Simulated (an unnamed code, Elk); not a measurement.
**Cs$_{2}$O: Fourier components of the all-electron density**

```
CELL_PARAMETERS angstrom
2.12800 1.22860 6.33000
-2.12800 1.22860 6.33000
0.00000 -2.45720 6.33000
ATOMIC_POSITIONS crystal
Cs 0.25600 0.25600 0.25600
Cs 0.74400 0.74400 0.74400
O 0.00000 0.00000 0.00000
```

Atom numbers follow the list: Cs1, Cs2, O3.

The conventional cell has a = 4.256 Å, b = 4.256 Å, c = 18.990 Å, α = 90.00°, β = 90.00°, γ = 120.00°. Cs (atom 1) is surrounded by 3 O at 2.86 Å. Around O (atom 3) lie 6 Cs at 2.86 Å.

The cell is COD entry 9009127, as deposited and not checked against the literature; nothing was relaxed.

Spin–orbit coupling is left out, though it moves levels of the heavy atoms by tenths of an eV or more.

All numbers below come from DFT, PBE, all-electron APW+lo, Dirac cores, scalar-relativistic bands (Elk 11.2.3 with local patches).

Numerical set-up: a Γ-centred 8×8×8 k mesh, Fermi–Dirac smearing of 0.0136 eV, R·Kmax = 8 on the mean sphere radius, lmax = 10, no spin polarisation; Elk's stock basis has no local orbital for empty d or f shells, so empty levels can lie too high; the unnamed code's LAPW agrees with Elk's plain run of this crystal within 0.15 eV in the gap (where the two part, Elk's levels and gaps are left out).

|F| is in electrons for the cell listed above (3 atoms), for atoms at rest (no thermal factor, no anomalous dispersion); h k l refer to that cell's reciprocal vectors, one member of each set of equal d and |F|.

**Question.** List the first reflections with d and |F|.

**Answer.** 
| h k l | count | d (Å) | sin θ/λ (1/Å) | F modulus (e) |
| --- | --- | --- | --- | --- |
| 1 1 1 | 2 | 6.3300 | 0.079 | 19.79 |
| 0 1 0 | 6 | 3.6183 | 0.138 | 3.64 |
| 1 0 1 | 6 | 3.4360 | 0.146 | 87.98 |
| 2 2 2 | 2 | 3.1650 | 0.158 | 84.47 |
| 2 1 1 | 6 | 2.9114 | 0.172 | 97.09 |
| 2 2 1 | 6 | 2.6450 | 0.189 | 10.48 |
| 2 3 2 | 6 | 2.1848 | 0.229 | 27.07 |
| 0 1 -1 | 6 | 2.1280 | 0.235 | 88.40 |
| 3 3 3 | 2 | 2.1100 | 0.237 | 22.34 |
| 1 2 0 | 12 | 2.0171 | 0.248 | 14.13 |
| 3 3 2 | 6 | 1.9957 | 0.251 | 82.55 |
| 1 1 -1 | 6 | 1.8343 | 0.273 | 1.58 |
| 0 2 0 | 6 | 1.8091 | 0.276 | 73.76 |
| 1 2 3 | 12 | 1.7660 | 0.283 | 71.35 |
| 0 2 2 | 6 | 1.7180 | 0.291 | 80.10 |
| 3 4 3 | 6 | 1.6881 | 0.296 | 66.74 |
| 3 1 1 | 6 | 1.6580 | 0.302 | 10.28 |
| 4 4 4 | 2 | 1.5825 | 0.316 | 70.59 |
| 3 4 4 | 6 | 1.5634 | 0.320 | 33.54 |
| 3 3 1 | 6 | 1.5244 | 0.328 | 22.77 |
| 3 2 4 | 12 | 1.4983 | 0.334 | 20.53 |
| 2 4 2 | 6 | 1.4557 | 0.343 | 71.78 |
| 2 0 -1 | 12 | 1.3894 | 0.360 | 0.66 |
| 2 1 -1 | 12 | 1.3783 | 0.363 | 66.21 |
| 4 4 5 | 6 | 1.3580 | 0.368 | 29.34 |
| 3 0 1 | 12 | 1.3367 | 0.374 | 71.14 |
| 2 4 4 | 6 | 1.3225 | 0.378 | 60.38 |
| 0 2 3 | 12 | 1.3079 | 0.382 | 9.63 |
| 4 5 5 | 6 | 1.2730 | 0.393 | 54.92 |
| 4 5 3 | 12 | 1.2699 | 0.394 | 63.30 |

**Question.** What is F(000)?

**Answer.** The number of electrons in the cell, 118.

Wall-clock with 3 atoms in the input: unnamed code, 71 s, on one thread (processor not recorded). The unnamed code was a development build.
